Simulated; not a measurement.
## Epitaxial strain in TaCuN₂: moduli and critical thickness

Level of theory: DFT PBEsol, scalar-relativistic, plane waves, PAW. Run with 420 eV cutoff, 12×12×2 k-mesh, Gaussian smearing of 0.02 eV, no spin polarisation.

The relaxed crystal:

```
Ta Cu N
1.0
     3.12154    0.00000    0.00000
    -1.56077    2.70334    0.00000
     0.00000    0.00000   17.34253
Ta Cu N
3 3 6
Direct
  0.66667 0.33333 0.83333
  0.33333 0.66667 0.16667
  0.00000 0.00000 0.50000
  0.00000 0.00000 0.00000
  0.66667 0.33333 0.33333
  0.33333 0.66667 0.66667
  0.33333 0.66667 0.77223
  0.00000 0.00000 0.89443
  0.00000 0.00000 0.10557
  0.66667 0.33333 0.22777
  0.66667 0.33333 0.43890
  0.33333 0.66667 0.56110
```

The a-b plane is strained alike in both directions, as on a substrate, while c and the atoms relax within the symmetry that the strain leaves. Stress is positive in compression; energies are free energies at the smearing used, per atom.

Spin–orbit coupling is left out, which can shift energies with elements as heavy as these.

| strain (%) | c (Å) | σ in plane (GPa) | ΔE (meV/atom) |
| --- | --- | --- | --- |
| -3.0 | 17.6164 | 13.50 | 29.40 |
| -2.0 | 17.5252 | 8.67 | 12.79 |
| -1.0 | 17.4339 | 4.18 | 3.14 |
| +0.0 | 17.3425 | 0.00 | 0.00 |
| +1.0 | 17.2509 | -3.87 | 2.98 |
| +2.0 | 17.1585 | -7.45 | 11.70 |
| +3.0 | 17.0657 | -10.75 | 25.75 |

**Question.** Get the biaxial modulus twice, from the stresses and from the energies of the innermost pair.

**Answer.** From stress: M = −Δσ/Δε = (4.18 − (-3.87)) / 0.020 = 402 GPa. Two in-plane directions each store σε/2, so the energy density is Mε²: M = (mean ΔE)/(V ε²) = 3.06 meV / (12.196 Å³ × 0.010²) × 0.16022 GPa Å³/meV = 402 GPa. The two agree.

**Question.** How well does Mε², with M from the stresses, predict the outermost points?

**Answer.** 27.6 meV predicted against 29.4 computed at -3.0 %; 27.6 meV predicted against 25.7 computed at +3.0 %. Compression costs more than stretching, the usual sign of bonds that stiffen as they shorten.

**Question.** How does c respond, and up to what thickness can a film with 1 % or 2 % misfit stay coherent on a thick substrate?

**Answer.** c answers with ε_c = −0.53 ε. In an isotropic solid that ratio is 2ν/(1 − ν), so ν = r/(2 + r) = 0.21. A film of thickness h stores Mε²h per area, 40.2 mJ/m² per nm at 1 %. The Matthews–Blakeslee balance for pure edge misfit dislocations, h = b/(8πf(1 + ν)) × (ln(h/b) + 1), with b taken as the in-plane vector a = 3.12 Å, solved by iteration, gives 3.5 nm at f = 1 % and 1.2 nm at 2 %. This is an isotropic estimate in which the moduli cancel; the real Burgers vector, glide system, anisotropy and slow kinetics can shift it by a factor of a few, mostly upward.

Cost: 7 runs of about 15 core-minutes in all, on Arm Neoverse V1 (shared hosts).